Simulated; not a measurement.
Input of a run:

File input.yaml:

```yaml
crystal:
  lattice:
    - [3.544, 0.0, 0.0]
    - [0.0, 3.544, 0.0]
    - [0.0, 0.0, 8.055]
  atoms:
    - { symbol: Zr, position: [0.502553, 0.016147, 0.728149] }
    - { symbol: Zr, position: [0.002893, 0.497696, 0.269533] }
    - { symbol: S, position: [0.480411, 0.009459, 0.374414] }
    - { symbol: S, position: [0.005459, 0.503617, 0.626885] }
    - { symbol: Si, position: [0.495793, 0.505659, -0.006123] }
    - { symbol: Si, position: [0.009834, 0.009343, -0.001201] }
hamiltonian:
  xc: pbe
  pseudopotentials: { kind: paw }
kpoints:
  mp_grid: { grid: [8, 8, 4] }
scf:
  occupations: { method: fermi_dirac, width: 0.05 }
output:
  forces: true
  stress: true
  eigenvalues: true
```

Potentials or basis: built-in PAW.

Launch:

```sh
$ dft run input.yaml --threads 2 --pin off --max-ram 5120MiB --backend cpu --events-out ev --progress --plain --runs-dir out
```

What does it give for the band gap on the k mesh?

None (metal or under the smearing width).

Predict the largest force.

0.821 eV/Å.

Forces on the atoms (eV/Å):
```
Zr   0.114 -0.452  0.105
Zr  -0.561  0.431 -0.313
S    0.707 -0.313  0.277
S   -0.235  0.337 -0.492
Si   0.301  0.154  0.413
Si  -0.325 -0.157  0.010
```

Time and hardware: the PBE single point behind this (6 atoms in its input) took 14 s on 2 threads of Arm Neoverse V2, with a peak memory of 0.53 GiB. The host was shared, and the program was a development build.
